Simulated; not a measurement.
# Al (Fm-3m): notebook, part 2 of 2

**5. Relaxation of cell and atoms, PBEsol, target pressure 10 GPa, at which the enthalpy is minimised**

Input file input.yaml:

```yaml
crystal:
  lattice:
    - [0.0, 2.024805, 2.024805]
    - [2.024805, 0.0, 2.024805]
    - [2.024805, 2.024805, 0.0]
  atoms:
    - { symbol: Al, position: [0.0, 0.0, 0.0] }
hamiltonian:
  xc: pbesol
  pseudopotentials: { kind: paw }
kpoints:
  mp_grid: { grid: [11, 11, 11] }
scf:
  occupations: { method: fermi_dirac, width: 0.05 }
output:
  forces: true
  stress: true
  eigenvalues: true
  write_density: true
  write_potential: true
  elf: true
  volumetric_format: npy
relax:
  f_tol: 0.01
  max_steps: 40
  cell: { stress_tol: 0.05, p_target: 10.0 }
```

Launch:

```
$ dft run input.yaml --threads 2 --pin off --max-ram 5632MiB --backend cpu --events-out ev --progress --plain --runs-dir out
```

Run time: 1.2 s. Hardware: 2 threads of AMD EPYC 9R45 (Zen 5), shared host; peak memory 0.34 GiB.

The run converged. Its results:

```yaml
Free_energy: -524.5147 eV
Relaxed_volume: 14.69 Å³/atom
Relaxed_cell: a = 2.749 Å, b = 2.749 Å, c = 2.749 Å, α = 60.00°, β = 60.00°, γ = 60.00°
Space_group_after_relaxing_to_0.05_Å: Fm-3m (No. 225)
Energy_change_on_relaxing_the_enthalpy_is_what_falls: +40.9 meV/atom
Ionic_steps: 7
Pressure_after_relaxing: 10.0 GPa
Band_gap_on_the_k_mesh: none (metal or under the smearing width)
```

The path:
| step | energy change (eV) | largest force (eV/Å) | volume (Å³) |
| --- | --- | --- | --- |
| 1 | 0.0000 | 0.0000 | 16.60 |
| 2 | 0.0666 | 0.0000 | 14.33 |
| 3 | 0.0359 | 0.0000 | 14.77 |
| 4 | 0.0398 | 0.0000 | 14.70 |
| 5 | 0.0402 | 0.0000 | 14.70 |
| 6 | 0.0409 | 0.0000 | 14.69 |
| 7 | 0.0409 | 0.0000 | 14.69 |

Final structure:
```
Al
1.0
     0.00000    1.94404    1.94404
     1.94404    0.00000    1.94404
     1.94404    1.94404    0.00000
Al
1
Direct
  0.00000 0.00000 0.00000
```

Levels at points of the mesh, in eV from the Fermi level:
```tsv
k point	band 1	band 2	band 3	band 4	band 5
(0.00, 0.00, 0.00)	-11.93	13.17	13.17	13.17	15.67
```

Caveat: the plane-wave basis is chosen anew once the cell has moved, so the energies of steps on either side of that aren't comparable; the PAW data sets come from PBE, with cores solved anew for the run's functional, which leaves a small shift of forces and pressure.

**6. Relaxation of cell and atoms, PBEsol, target pressure 20 GPa, at which the enthalpy is minimised**

Edit input.yaml of step 5 so:

```diff
@@ -18,6 +18,2 @@
   eigenvalues: true
-  write_density: true
-  write_potential: true
-  elf: true
-  volumetric_format: npy
 relax:
@@ -25,2 +21,2 @@
   max_steps: 40
-  cell: { stress_tol: 0.05, p_target: 10.0 }
+  cell: { stress_tol: 0.05, p_target: 20.0 }
```

Potentials or basis: built-in PAW.

Launch:

```
$ dft run input.yaml --threads 2 --pin off --max-ram 5632MiB --backend cpu --events-out ev --progress --plain --runs-dir out
```

The program printed:

```text
Warning: RAYON_NUM_THREADS=2 ignored (pool sized by the plan → 2); use --threads N
Engine: dft, x86_64-unknown-linux-gnu
Pseudopotentials: kind: paw
Pseudopotential: Al, paw, valence charge 3, recommended cutoff 420 eV (normal), Al.paw
Functional definition: PBEsol
  exchange = pbesol_x
  correlation = pbesol_c
Crystal: 1 atoms, lattice volume = 16.603 Å³
Basis set: ecut = 420 eV, 331 PW (Γ), exchange–correlation on 40×40×40 points (8 copies of the dense FFT grid, shifted against one another)
Bands: 6, of which v1, the nominal top of the filled ones, is band 2 counted from 1 (1 counted from 0)
Symmetry: 48 space group operations
Space group: Fm-3m (ITA 225), of the structure as read, at distance tolerance 2.6e-5 Å
k-points: 56 of 1331
Non-local potential: Al, projectors of the file, l = 0: 2, l = 1: 2, l = 2: 1
PAW form: soft (Blöchl's): semilocal exchange-correlation on the pseudo side does not see the compensation charge
PAW frozen core: Al, regenerated for the run's functional, and the local potential with it (the file was generated under x = pbe(κ = 0.804, μ = 0.2195149727645171), c = pbe(β = 0.06672455060314922))
PAW one-centre angular grid: Al, 110 points (default); XC on 64 Gauss nodes
Initial density: superposition of atomic densities (neutral atoms: chi_scale 0, normalization atom), corrected by the library's trained network
Initial wavefunctions: pseudopotential atomic-orbital guess
Functional: x = pbesol(κ = 0.804, μ = 0.12345679012345678), c = pbesol(β = 0.046)
SCF iter   1: F=—  HF=-524.555516 eV  |F-HF|=—  |Δ(HF+E_count)|=         —  Δρ=7.34e-4  dr2=4.44e-5  ethr=1.77e-3  ⟨swp⟩=4.8  Hψ=2935  notcnv=0
preconditioner: auto → none  [metal: Δε(μ)=0.033 eV  Ē_g=13.138 eV  σ=0.050 eV  W_gap=0.16  n_scr=0 (ndim 8)  ℏωp=15.8 eV  f_vac=0.000  D(μ)=0.54/eV (n_scr^D=0)]
SCF iter   2: F=—  HF=-524.555536 eV  |F-HF|=—  |Δ(HF+E_count)|=   2.03e-5  Δρ=3.74e-4  dr2=1.17e-5  ethr=1.48e-6  ⟨swp⟩=1.8  Hψ=837  notcnv=0
iter 3 did not close the SCF: its close was put off for the readings that it lacked (scf_convergence_deferred on its scf_iter line)
SCF iter   3: F=-524.555540 eV  HF=-524.555540 eV  |F-HF|=2.81e-8  |Δ(HF+E_count)|=   3.76e-6  Δρ=2.09e-5  dr2=8.05e-8  ethr=3.90e-7  ⟨swp⟩=1.0  Hψ=313  notcnv=0
iter 4 did not close the SCF: its close was put off for the readings that it lacked (scf_convergence_deferred on its scf_iter line)
SCF iter   4: F=-524.555540 eV  HF=-524.555540 eV  |F-HF|=3.81e-9  |Δ(HF+E_count)|=   2.18e-8  Δρ=8.15e-6  dr2=1.19e-8  ethr=2.68e-9  ⟨swp⟩=1.1  Hψ=322  notcnv=0
iter 5 did not close the SCF: its close was put off for the readings that it lacked (scf_convergence_deferred on its scf_iter line)
SCF iter   5: F=-524.555540 eV  HF=-524.555540 eV  |F-HF|=3.30e-12  |Δ(HF+E_count)|=   3.62e-9  Δρ=3.80e-7  dr2=1.83e-11  ethr=3.96e-10  ⟨swp⟩=1.0  Hψ=313  notcnv=0
SCF iter   6: F=-524.555540 eV  HF=-524.555540 eV  |F-HF|=1.71e-12  |Δ(HF+E_count)|=  6.37e-12  Δρ=1.67e-7  dr2=4.78e-12  ethr=1.00e-12  ⟨swp⟩=2.0  Hψ=1144  notcnv=0
SCF 1 converged in 6 iterations: F = -524.555540 eV  dr2 = 4.78e-12
[... 65 lines left out ...]
basis re-selected at this cell: Δ(F+E_penalty+E_count) = +5.796e-6 eV, ΔP = +0.001 GPa vs the last step (what re-selecting the basis moved, of the pressure what is left beyond the Pulay correction that the steps carried, after the strain that the cell walked since its last selection, with what the two solves' SCF thresholds leave and, on support functions, any second-order correction that the steps lacked; it is no measure of the basis error at this ecutwfc). This SCF's stress stands 1.18e-3 GPa from its target on what of the cell is left free (relax.cell.stress_tol is 5.00e-2 GPa) and its largest allowed force component is 0.00e0 eV/Å (relax.f_tol is 1.00e-2 eV/Å): within both
SCF converged after 3 iterations
Free energy (F): -524.422934 eV
Harris-Foulkes:  -524.422934 eV  (|F-HF|=3.64e-12)
Internal energy: -524.419797 eV  (E = F + TS)
E sigma→0 (E₀):  -524.421366 eV
Entropy (-TS):   -0.003137 eV (-3.137 meV/atom)
Fermi energy:    9.961686 eV
--- Per-component energies (eV) ---
  E_band       = 14.981000
  E_kinetic    = 25.934652
  E_local      = 12.584286  (includes V_loc(G=0)·N_el)
  E_nonlocal   = 10.927471
  E_hartree    = 0.161868
  E_xc         = -40.717717
  E_vxc        = -30.826613  (∫ρ·V_xc dr)
  E_paw        = -455.103758  (= ΣΔE_a)
  E_vpaw       = -3.962530  (= ΣTr[D̂ρ^β])
  E_aug_tail   = -0.000003  (compensation charges beyond the density's cutoff)
  E_ewald      = -78.225736
  E_core_change = 0.019139  (= ΣΔE_core)
  E_smearing   = -0.003137  (= −TS)
  E_closure    = 0.000000  (closes the sum)
  Σ components = -524.422934   (vs F -524.422934, Δ=0.00e0)
--- Forces (eV/Å), atoms counted from 1 ---
  atom   1  Al    -0.00000000    -0.00000000    -0.00000000
  max |Σ_I F_I| component: 1.03e-32 eV/Å
--- Stress (GPa, compression-positive) ---
       20.001181       0.000000       0.000000
        0.000000      20.001181       0.000000
        0.000000       0.000000      20.001181
  P = ⅓ Tr σ = 20.0012 GPa (200.012 kbar)
--- Band table (eV; the first three rows and the last of 56) ---
  k-point 0: bands = ["-2.5066", "23.5324", "23.5324", "23.5324", "26.6454", "26.6454"]
  k-point 1: bands = ["-2.2530", "20.6337", "23.1187", "23.1187", "26.8499", "27.4622"]
  k-point 2: bands = ["-1.4954", "16.6428", "22.4877", "22.4877", "26.4036", "27.9581"]
  k-point 55: bands = ["8.2622", "8.5636", "10.2817", "12.9765", "25.5365", "28.7744"]
--- Relaxed structure (6 steps of the walk, 6 accepted, 2 SCFs on fresh bases) ---
  F+E_penalty+E_count = -524.42293444 eV   max|allowed force component| = 0.000e0 eV/Å   (the final SCF, on the basis selected at the relaxed cell)
  cell:  # Å, volume = 13.6950 Å³
    - [-2.20175335597507e-33, 1.8989386663207513, 1.8989386663207513]
    - [1.8989386663207513, -7.678931569468912e-34, 1.8989386663207513]
    - [1.8989386663207513, 1.8989386663207513, 4.132028257926267e-34]
  atoms:
    - { symbol: Al, position: [0.0, 0.0, 0.0] }
```

It took 1.2 s on 2 threads of AMD EPYC 9R45 (Zen 5), shared host; peak memory 0.33 GiB.

Results:

```
Free energy                                            : -524.4229 eV
Relaxed volume                                         : 13.70 Å³/atom
Relaxed cell                                           : a = 2.686 Å, b = 2.686 Å, c = 2.686 Å, α = 60.00°, β = 60.00°, γ = 60.00°
Space group after relaxing (to 0.05 Å)                 : Fm-3m (No. 225)
Energy change on relaxing (the enthalpy is what falls) : +132.6 meV/atom
Ionic steps                                            : 8
Pressure after relaxing                                : 20.0 GPa
Band gap on the k mesh                                 : none (metal or under the smearing width)
```

The path:
| step | energy change (eV) | largest force (eV/Å) | volume (Å³) |
| --- | --- | --- | --- |
| 1 | 0.0000 | 0.0000 | 16.60 |
| 2 | 0.0701 | 0.0000 | 14.29 |
| 3 | 0.1536 | 0.0000 | 13.53 |
| 4 | 0.1301 | 0.0000 | 13.71 |
| 5 | 0.1314 | 0.0000 | 13.70 |
| 6 | 0.1317 | 0.0000 | 13.70 |
| 7 | 0.1326 | 0.0000 | 13.70 |
| 8 | 0.1326 | 0.0000 | 13.70 |

Final structure:
```yaml
crystal:
  lattice:
    - [0.00000, 1.89894, 1.89894]
    - [1.89894, 0.00000, 1.89894]
    - [1.89894, 1.89894, 0.00000]
  atoms:
    - { symbol: Al, position: [0.00000, 0.00000, 0.00000] }
```

Levels at points of the mesh, in eV from the Fermi level:
```tsv
k point	band 1	band 2	band 3	band 4	band 5	band 6
(0.00, 0.00, 0.00)	-12.47	13.57	13.57	13.57	16.68	16.68
```

Caveat: the volume moved by over 15 %; the plane-wave basis is chosen anew once the cell has moved, so the energies of steps on either side of that aren't comparable; the PAW data sets come from PBE, with cores solved anew for the run's functional, which leaves a small shift of forces and pressure.

**7. Relaxation of cell and atoms, PBEsol, target pressure 30 GPa, at which the enthalpy is minimised**

Edit input.yaml of step 6 so:

```diff
@@ -21,2 +21,2 @@
   max_steps: 40
-  cell: { stress_tol: 0.05, p_target: 20.0 }
+  cell: { stress_tol: 0.05, p_target: 30.0 }
```

Launch:

```
$ dft run input.yaml --threads 2 --pin off --max-ram 5632MiB --backend cpu --events-out ev --progress --plain --runs-dir out
```

It took 1.3 s on 2 threads of AMD EPYC 9R45 (Zen 5), shared host; peak memory 0.33 GiB.

It converged, with:

```yaml
Free_energy: -524.3090 eV
Relaxed_volume: 12.96 Å³/atom
Relaxed_cell: a = 2.636 Å, b = 2.636 Å, c = 2.636 Å, α = 60.00°, β = 60.00°, γ = 60.00°
Space_group_after_relaxing_to_0.05_Å: Fm-3m (No. 225)
Energy_change_on_relaxing_the_enthalpy_is_what_falls: +246.6 meV/atom
Ionic_steps: 8
Pressure_after_relaxing: 30.0 GPa
Band_gap_on_the_k_mesh: none (metal or under the smearing width)
```

Step by step:
```csv
step,energy change (eV),largest force (eV/Å),volume (Å³)
1,0.0000,0.0000,16.60
2,0.0701,0.0000,14.29
3,0.3462,0.0000,12.49
4,0.2337,0.0000,13.03
5,0.2452,0.0000,12.96
6,0.2455,0.0000,12.96
7,0.2466,0.0000,12.96
8,0.2466,0.0000,12.96
```

Final structure:
```
Al
1.0
     0.00000    1.86426    1.86426
     1.86426    0.00000    1.86426
     1.86426    1.86426    0.00000
Al
1
Direct
  0.00000 0.00000 0.00000
```

Levels at points of the mesh, in eV from the Fermi level:
```tsv
k point	band 1	band 2	band 3	band 4
(0.00, 0.00, 0.00)	-12.90	13.90	13.90	13.90
```

Caveat: the volume moved by over 15 %; the plane-wave basis is chosen anew once the cell has moved, so the energies of steps on either side of that aren't comparable; the PAW data sets come from PBE, with cores solved anew for the run's functional, which leaves a small shift of forces and pressure.

**8. Overview**

| cell | target pressure (GPa) | gap on the mesh (eV) | pressure (GPa) |
| --- | --- | --- | --- |
| relaxed | 0 | none | 0.0 |
| relaxed to 2 GPa | 2 | none | 2.0 |
| relaxed to 5 GPa | 5 | none | 5.0 |
| relaxed to 10 GPa | 10 | none | 10.0 |
| relaxed to 20 GPa | 20 | none | 20.0 |
| relaxed to 30 GPa | 30 | none | 30.0 |

Alike in all rows: task relaxation of cell and atoms; level PBEsol; potentials or basis built-in PAW; no spin polarisation; k mesh 11 × 11 × 11; cutoff (eV) 420; smearing fermi-dirac 0.05 eV.

Caveats: the plane-wave basis is chosen anew once the cell has moved, so the energies of steps on either side of that aren't comparable; the PAW data sets come from PBE, with cores solved anew for the run's functional, which leaves a small shift of forces and pressure; the volume moved by over 15 % (some runs).

Absolute energies hang on the potentials; compare differences alone.

**9. Comparison with measurements**

Step 2. The cell as given is a measured one (16.60 Å³/atom); PBEsol puts the equilibrium volume -2.4 % from it, thermal expansion not counted.
